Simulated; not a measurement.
SnS2: competing structures

These are results of an electronic-structure code, DFT PBE, scalar-relativistic, plane waves, PAW, not measurements. Settings: cutoff 420 eV, Γ-centred meshes no coarser than 0.19 Å⁻¹ for metals and 0.3 Å⁻¹ for insulators (2π included), Gaussian smearing.

All energies are static (0 K, no zero-point motion). Only the structures computed here compete, so a lower one can exist. For metals, differences of a few meV/atom aren't resolved. No dispersion correction is applied, so the spacing between layers, chains or molecules is poorly fixed, and with it the volume and density (SnS2 P-3m1, SnS2 P6_3mc, SnS2 I4/mmm). No run is spin-polarised.

```
#            started from       space group  atoms  V (Å³/atom)  ΔE (meV/atom)  gap on mesh (eV)
1           database cell   P-3m1 (No. 164)      3         27.5              0              1.54
2           database cell  P6_3mc (No. 186)      6         27.6              0              1.51
3           database cell   Fd-3m (No. 227)     12         24.5             10              1.20
4           database cell   I-42d (No. 122)      6         30.9             66              1.89
5      CaC2 type, changed  I4/mmm (No. 139)      3         27.9            308              0.84
6  cubic Laves (C15) type   Fd-3m (No. 227)      6         20.4            978              0.00
```

The first two are tied within the noise. The first: Space group P-3m1 (No. 164), trigonal, a = 3.702 Å, c = 6.957 Å. Around Sn lie 6 S at 2.60 Å; S is coordinated by 3 Sn at 2.60 Å. Its energy against the elements is -0.384 eV/atom. The zero of energy is the lowest elemental structures computed at the same level; no fitted shifts are applied.

```cif
data_structure
_symmetry_space_group_name_H-M 'P-3m1'
_symmetry_Int_Tables_number 164
_cell_length_a 3.7025
_cell_length_b 3.7025
_cell_length_c 6.9568
_cell_angle_alpha 90.000
_cell_angle_beta 90.000
_cell_angle_gamma 120.000
_cell_volume 82.59
loop_
_atom_site_label
_atom_site_type_symbol
_atom_site_symmetry_multiplicity
_atom_site_Wyckoff_symbol
_atom_site_fract_x
_atom_site_fract_y
_atom_site_fract_z
_atom_site_occupancy
Sn1 Sn 1 a 0.00000 0.00000 0.00000 1
S1 S 2 d 0.33333 0.66667 0.21246 1
```

The second: Space group P6_3mc (No. 186), hexagonal, a = 3.702 Å, c = 13.971 Å. Sn has 6 S at 2.60 Å; S on Wyckoff site b (2 atoms of the primitive cell) is coordinated by 3 Sn at 2.60 Å; S on Wyckoff site a (2 atoms of the primitive cell) is coordinated by 3 Sn at 2.60 Å.

Run times: 14 of the runs behind this (inputs of 2 to 32 atoms) took 2.4 s to 2.1 min of wall time each (median 40 s), on 1 to 10 threads of various AMD EPYC, Arm Neoverse and Intel Xeon processors (where recorded). Launch command of the longest: `dft run input.yaml --threads 1 --pin off --max-ram 2560MiB --backend cpu --events-out ev --progress --plain --runs-dir out`. Some hosts were shared, so the times are rough. The program was a development build.
